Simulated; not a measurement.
# CsGeI3: what changed settings do

All trials start from this input:

```yaml
crystal:
  lattice:
    - [4.1790992358, 2.4128040687, 3.5366]
    - [-4.1790992358, 2.4128040687, 3.5366]
    - [0.0, -4.8256081375, 3.5366]
  atoms:
    - { symbol: Cs, position: [0.01, 0.01, 0.01] }
    - { symbol: Ge, position: [0.53943, 0.53943, 0.53943] }
    - { symbol: I, position: [0.50693, 0.99874, 0.50693] }
    - { symbol: I, position: [0.50693, 0.50693, 0.99874] }
    - { symbol: I, position: [0.99874, 0.50693, 0.50693] }
basis:
  ecutwfc: 420
kpoints:
  mp_grid: { grid: [3, 3, 3] }
hamiltonian:
  xc: pbe
scf:
  occupations: { method: gaussian, width: 0.1 }
output:
  forces: true
  stress: true
  eigenvalues: true
```

Command:

```bash
dft run input.yaml --threads 1 --pin off --max-ram 1331MiB --backend cpu --events-out ev --progress --plain --runs-dir out
```

The run converges in 7 SCF iterations on 6 irreducible k-points: pressure 0.70 GPa, largest force 0.381 eV/Å, gap on the sampled k-points 2.99 eV.

The inputs are trials, many of them unsound on purpose. Their numbers show the effect of the settings and aren't properties of the material. Each trial's input is given as a difference from the reference's; energies are extrapolated to zero smearing where there is one, and pressure is positive in compression. Charged cells sit in a uniform background, and their pressures hang on that convention.

Trial 1 (strained):

```diff
 crystal:
   lattice:
-    - [4.1790992358, 2.4128040687, 3.5366]
-    - [-4.1790992358, 2.4128040687, 3.5366]
-    - [0.0, -4.8256081375, 3.5366]
+    - [4.429957074, 2.189508054, 4.1487421425]
+    - [-3.9992360846, 2.4959588916, 3.4306989412]
+    - [0.4807547051, -4.5613843649, 3.7050666494]
 kpoints:
-  mp_grid: { grid: [3, 3, 3] }
+  mp_grid: { kspacing: 1.4 }
 scf:
+  max_iter: 20
```

The run converges in 8 SCF iterations on 1 irreducible k-point: energy 210 meV per atom below the reference, pressure 2.03 GPa, largest force 2.084 eV/Å, gap on the sampled k-points 3.62 eV.

Trial 2:

```diff
+total_charge: 0.25
 kpoints:
-  mp_grid: { grid: [3, 3, 3] }
+  mp_grid: { kspacing: 0.56 }
 scf:
+  algorithm: direct_min
+  max_iter: 61
```

The run converges in 7 SCF iterations on 4 irreducible k-points: pressure 1.70 GPa (with the neutralising background of the charged cell), largest force 1.022 eV/Å, no gap.

Trial 3:

```diff
 basis:
+  ecutrho_ratio: 8
 kpoints:
-  mp_grid: { grid: [3, 3, 3] }
+  mp_grid: { kspacing: 0.88 }
 scf:
-  occupations: { method: gaussian, width: 0.1 }
+  occupations: { method: fermi_dirac, width: "100 K" }
```

The run converges in 7 SCF iterations on 4 irreducible k-points: energy 178 meV per atom above the reference, pressure 2.43 GPa, largest force 0.772 eV/Å, gap on the sampled k-points 0.76 eV.

Trial 4:

```diff
 crystal:
   atoms:
-    - { symbol: Ge, position: [0.53943, 0.53943, 0.53943] }
+    - { symbol: ge, position: [0.53943, 0.53943, 0.53943] }
 kpoints:
-  mp_grid: { grid: [3, 3, 3] }
+  mp_grid: { kspacing: 0.45 }
 scf:
+  max_iter: 92
 output:
-  stress: true
+  stress: false
```

The program refuses the input:

```text
Error: YAML parse error: error: line 8 column 17: `ge` is not an element symbol (H … Og, case-exact)
```

Next try, with these keys changed back:

```diff
 crystal:
   atoms:
-    - { symbol: ge, position: [0.53943, 0.53943, 0.53943] }
+    - { symbol: Ge, position: [0.53943, 0.53943, 0.53943] }
```

The run converges in 7 SCF iterations on 6 irreducible k-points: the reference's energy to 0.01 meV per atom, largest force 0.381 eV/Å, gap on the sampled k-points 2.99 eV.

Trial 5:

```diff
 basis:
-  ecutwfc: 420
+  ecutwfc: 190
```

The run converges in 8 SCF iterations on 6 irreducible k-points: energy 10.74 eV per atom above the reference, pressure 0.87 GPa (unreliable at so low a cutoff), largest force 0.677 eV/Å (unreliable too), gap on the sampled k-points 2.98 eV. It warns that the cutoff lies under the recommended one, 420 eV for these potentials.

Trial 6:

```diff
-basis:
-  ecutwfc: 420
+basis: {}
 hamiltonian:
+  dispersion: d3bjatm
 scf:
+  max_iter: 40
```

The run converges in 7 SCF iterations on 6 irreducible k-points: pressure -0.19 GPa, largest force 0.386 eV/Å, gap on the sampled k-points 2.99 eV.

Trial 7:

```diff
 hamiltonian:
-  xc: pbe
+  xc: pbesol
 scf:
-  occupations: { method: gaussian, width: 0.1 }
+  occupations: { method: fermi_dirac, width: "300 K" }
+  n_extra_bands: 1
```

The run converges in 8 SCF iterations on 6 irreducible k-points: pressure -0.74 GPa, largest force 0.323 eV/Å, gap on the sampled k-points 2.96 eV.

Trial 8:

```diff
 crystal:
   lattice:
-    - [4.1790992358, 2.4128040687, 3.5366]
-    - [-4.1790992358, 2.4128040687, 3.5366]
-    - [0.0, -4.8256081375, 3.5366]
+    - [4.4019131437, 2.5475431159, 3.4445510321]
+    - [-4.3756800312, 2.2601345817, 3.6096332299]
+    - [-0.2357865357, -5.3538163061, 3.8996888218]
 kpoints:
-  mp_grid: { grid: [3, 3, 3] }
+  mp_grid: { kspacing: 1.4 }
 scf:
+  max_iter: 69
+relax:
+  adjacent_minimum: "off"
+  constraints: [{ sites: [0, 1, 2, 3, 4] }]
```

The program refuses the input:

```text
Error: invalid value for `relax.constraints`: every degree of freedom is frozen — there is nothing to relax (a `cell:` block would make this a fixed-fractional-coordinate cell relaxation)
```

Next try, with these keys changed back:

```diff
-relax:
-  adjacent_minimum: "off"
-  constraints: [{ sites: [0, 1, 2, 3, 4] }]
```

The run converges in 8 SCF iterations on 1 irreducible k-point: energy 293 meV per atom below the reference, pressure -1.30 GPa, largest force 1.399 eV/Å, gap on the sampled k-points 3.99 eV.

Trial 9:

```diff
 basis:
-  ecutwfc: 420
+  ecutwfc: high
+  ecutrho_ratio: 10
 scf:
+  mixing: { ndim: 1, q_tf: 0.31 }
+  initial_density: { chi_scale: 0, normalization: atom }
+  max_iter: 86
```

The program refuses the input:

```text
Error: YAML parse error: error: line 13 column 12: expected `<number> [<unit>]`, got `high`
```

Next try, with these keys changed back:

```diff
 basis:
-  ecutwfc: high
+  ecutwfc: 420
```

The run converges in 13 SCF iterations on 6 irreducible k-points: energy 0.01 meV per atom above the reference, pressure 0.70 GPa, largest force 0.381 eV/Å, gap on the sampled k-points 2.99 eV.

Trial 10:

```diff
 basis:
+  ecutrho_ratio: 4
 hamiltonian:
-  xc: pbe
+  xc: rpbe
```

The run converges in 8 SCF iterations on 6 irreducible k-points: pressure 1.95 GPa, largest force 0.392 eV/Å, gap on the sampled k-points 3.01 eV. Forces of RPBE on these PAW sets can be off by 10 %.

Trial 11:

```diff
 basis:
-  ecutwfc: 420
+  ecutwfc: 350
 scf:
-  occupations: { method: gaussian, width: 0.1 }
+  occupations: { method: tetrahedron_uncorrected }
```

The run converges in 7 SCF iterations on 6 irreducible k-points: energy 3.27 meV per atom above the reference, pressure 0.70 GPa, largest force 0.383 eV/Å, gap on the sampled k-points 2.99 eV. It warns that the printed bands weren't solved further after the SCF; that the cutoff lies under the recommended one, 420 eV for these potentials.

Trial 12 (volume scaled):

```diff
 crystal:
   lattice:
-    - [4.1790992358, 2.4128040687, 3.5366]
-    - [-4.1790992358, 2.4128040687, 3.5366]
-    - [0.0, -4.8256081375, 3.5366]
+    - [4.247621238, 2.4523652652, 3.5945873555]
+    - [-4.247621238, 2.4523652652, 3.5945873555]
+    - [0.0, -4.9047305304, 3.5945873555]
```

The run converges in 7 SCF iterations on 6 irreducible k-points: energy 3.26 meV per atom below the reference, pressure -0.17 GPa, largest force 0.123 eV/Å, gap on the sampled k-points 2.91 eV.

Wall times with 5 atoms in the input, where recorded: PBE single point (10 runs), 4 to 19 s each; PBE+D3(BJ)+ATM single point, 10 s; PBEsol single point, 10 s; RPBE single point, 11 s. They ran on one thread (processor not recorded). Each time covers all that its run computed. The program was a development build.
